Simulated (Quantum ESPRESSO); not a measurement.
Crystal: MgSe.

```
Se Mg
1.0
     4.22147    0.00000    0.00000
    -2.11073    3.65590    0.00000
     0.00000    0.00000    6.81672
Se Mg
2 2
Cartesian
  0.0000 2.4373 2.5678
  2.1107 1.2186 5.9761
  0.0000 2.4373 6.8052
  2.1107 1.2186 3.3969
```

The cell comes from a database or a generator and needn't be the stable form of this composition.

- Program: Quantum ESPRESSO 7.5
- Task: single point
- Functional: PBE
- Potentials or basis: SSSP 1.3 efficiency PBE
- Cutoff: 748 eV
- Density cutoff: 5987 eV
- k mesh: 7 × 7 × 4
- Occupations: fermi-dirac, width 0.05 eV
- Spin: no spin polarisation

On this cell: pressure 1.0 GPa; largest force 0.011 eV/Å; band gap on the k mesh 2.66 eV, direct.

The same run follows on a disturbed copy (atoms moved at random, drawn with an rms of 0.05 Å):

```
Se Mg
1.0
     4.22147    0.00000    0.00000
    -2.11073    3.65590    0.00000
     0.00000    0.00000    6.81672
Se Mg
2 2
Direct
  0.32686 0.66897 0.37520
  0.65941 0.32376 0.87127
  0.32781 0.66311 0.99735
  0.67157 0.34118 0.50094
```

What does the disturbed cell give?

The energy moves by +3.6 meV/atom; pressure 1.1 GPa; largest force 0.350 eV/Å; band gap on the k mesh 2.67 eV, direct.

Forces in eV/Å, atoms in the order of the input:
```
Se   0.186  0.087  0.007
Se  -0.026  0.122  0.306
Mg   0.019 -0.102 -0.032
Mg  -0.179 -0.106 -0.282
```

Stress tensor (GPa, compression positive):
```
 0.70  0.32 -0.18
 0.32  0.85 -0.25
-0.18 -0.25  1.72
```

Of two timed runs behind this (PBE single point; inputs of 4 atoms), the shorter took 47 s of wall time and the longer 2.2 min, on one thread of Arm Neoverse V1. Launch command of the longer: `OMP_NUM_THREADS=1 pw.x -in pw.in > pw.out`. The hosts were shared with other jobs.
